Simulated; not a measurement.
# NbB2 (P6/mmm): equation of state

The task here is to estimate one member of a computed series from the others.

The COD entry's cell or inner coordinates are ideal or old and differ from later refinements, so a difference from it is no clean test against experiment.

Program: an electronic-structure code. Level of theory: DFT r²SCAN, scalar-relativistic, plane waves, PAW. These are calculated values, not measurements.

## The starting structure

Symmetry: P6/mmm, No. 191, hexagonal system. Conventional cell: a = 3.103 Å, b = 3.103 Å, c = 3.322 Å, α = 90.00°, β = 90.00°, γ = 120.00°. Nb (site symmetry 6/mmm) has 12 B at 2.44 Å as nearest neighbours. B (site symmetry -6m2) is surrounded by 3 B at 1.79 Å and 6 Nb at 2.44 Å.

Structure file:

```cif
data_structure
_symmetry_space_group_name_H-M 'P6/mmm'
_symmetry_Int_Tables_number 191
_cell_length_a 3.1026
_cell_length_b 3.1026
_cell_length_c 3.3221
_cell_angle_alpha 90.000
_cell_angle_beta 90.000
_cell_angle_gamma 120.000
_cell_volume 27.69
loop_
_atom_site_label
_atom_site_type_symbol
_atom_site_symmetry_multiplicity
_atom_site_Wyckoff_symbol
_atom_site_fract_x
_atom_site_fract_y
_atom_site_fract_z
_atom_site_occupancy
Nb1 Nb 1 a 0.00000 0.00000 0.00000 1
B1 B 2 d 0.33333 0.66667 0.50000 1
```

This cell comes from an earlier session at r²SCAN: 9.231 Å³/atom at -0.01 GPa, on a 14×14×12 mesh.

Volume factors to run: 0.980, 1.020, 0.960, 1.040.

Set-up of the first run:

input.yaml reads:

```yaml
crystal:
  lattice:
    - [3.0817445293, 0.0, 0.0]
    - [-1.5408722646, 2.6688690504, 0.0]
    - [0.0, 0.0, 3.2998160087]
  atoms:
    - { symbol: Nb, position: [0.0, 0.0, 0.0] }
    - { symbol: B, position: [0.3333333333, 0.6666666667, 0.5] }
    - { symbol: B, position: [0.6666666667, 0.3333333333, 0.5] }
basis:
  ecutwfc: 500
  ecutrho_ratio: 4
kpoints:
  mp_grid: { grid: [14, 14, 12] }
hamiltonian:
  xc: r2scan
scf:
  occupations: { method: gaussian, width: 0.05 }
output:
  forces: true
  stress: true
  eigenvalues: true
relax:
  f_tol: 0.01
  max_steps: 40
  cell: { stress_tol: 0.1, fix: [volume] }
```

The run is started by

```
dft run input.yaml --threads 1 --pin off --max-ram 2560MiB --backend cpu --events-out ev --progress --plain --runs-dir out
```

Steps of the session up to this table: At 0.980 of the relaxed volume; Scaling the volume by 1.020; Volume × 0.960; At 1.040 of the relaxed volume.

One of the session's tables, all rows but one given; the rest of the session is left out.

```
volume (Å³/atom)  energy (meV/atom)  pressure (GPa)
           8.862              14.53           13.06
           9.047               3.51            6.20
           9.231               0.00           -0.01
           9.416                  ?               ?
           9.601              12.72          -10.67
```

**Question.** Estimate the row for volume (Å³/atom) = 9.416.

Worked estimate for «energy (meV/atom)». A straight line through the neighbours (9.231, 0.00) and (9.601, 12.72) gives 0.00 + (12.72 − 0.00) × (9.416 − 9.231) / (9.601 − 9.231) = 6.36; a parabola fitted to 3 rows on both sides gives 3.06.

**Answer.** energy (meV/atom): 3.29; pressure (GPa): -5.61. In «energy (meV/atom)» the line misses by +3.07 and the parabola by -0.23.

volume (Å³/atom), energy (meV/atom) and a bar:
```
     8.86       14.5 ##############################
     9.05        3.5 #######
     9.23        0.0 
     9.42        3.3 #######
     9.60       12.7 ##########################
```

Wall-clock times with 3 atoms in the input, where recorded: r2SCAN fixed-volume relaxation (4 runs), 20 to 22 s each; r2SCAN single point, 41 s. They ran on one thread of Arm Neoverse V2. This isn't a like-for-like benchmark. The hosts were shared, and the program was a development build.
